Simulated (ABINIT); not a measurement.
NbRh:

```xyz
2
Lattice="2.8420 0.0000 0.0000 0.0000 2.8420 0.0000 0.0000 0.0000 3.8090" Properties=species:S:1:pos:R:3 pbc="T T T"
Rh    1.4210    1.4210    1.9045
Nb    0.0000    0.0000    0.0000
```

| Item | Value |
| --- | --- |
| Program | ABINIT 10.8.3 (patched build) |
| Task | relaxation of cell and atoms |
| Functional | PBE |
| Dispersion | D3(BJ) |
| Potentials or basis | JTH PAW PBE v2.0 |
| Cutoff | 435 eV |
| k mesh | 9 × 9 × 7 |
| Occupations | fermi-dirac, width 0.05 eV |
| Spin | no spin polarisation |

At the start: pressure -0.5 GPa; volume 15.38 Å³/atom.

Q: How do energy, volume and symmetry change on relaxing?

A: Over 5 steps the energy falls by 2.2 meV/atom and the volume is 15.34 Å³/atom (-0.3 %); space group P4/mmm (No. 123, to 0.05 Å).

The path:
| step | energy change (eV) | largest force (eV/Å) | pressure (GPa) | volume (Å³) |
| --- | --- | --- | --- | --- |
| 1 | 0.0000 | 0.0000 | -0.49 | 30.77 |
| 2 | -0.0018 | 0.0000 | -0.19 | 30.72 |
| 3 | -0.0044 | 0.0000 | 0.37 | 30.63 |
| 4 | -0.0044 | 0.0000 | 0.10 | 30.66 |
| 5 | -0.0044 | 0.0000 | 0.01 | 30.67 |

Final structure:
```
Rh Nb
1.0
     2.82297    0.00000    0.00000
     0.00000    2.82297    0.00000
     0.00000    0.00000    3.84904
Rh Nb
1 1
Direct
  0.50000 0.50000 0.50000
  0.00000 0.00000 0.00000
```

Caveat: pairwise dispersion overbinds metals, which lowers pressure and volume.

Time and hardware: the PBE+D3(BJ) cell relaxation behind this (2 atoms in its input) took 2.2 min (wall time) on one thread of Arm Neoverse V1. Launch command: `abinit run.abi > log 2>&1`. The host was shared, so the time is rough.
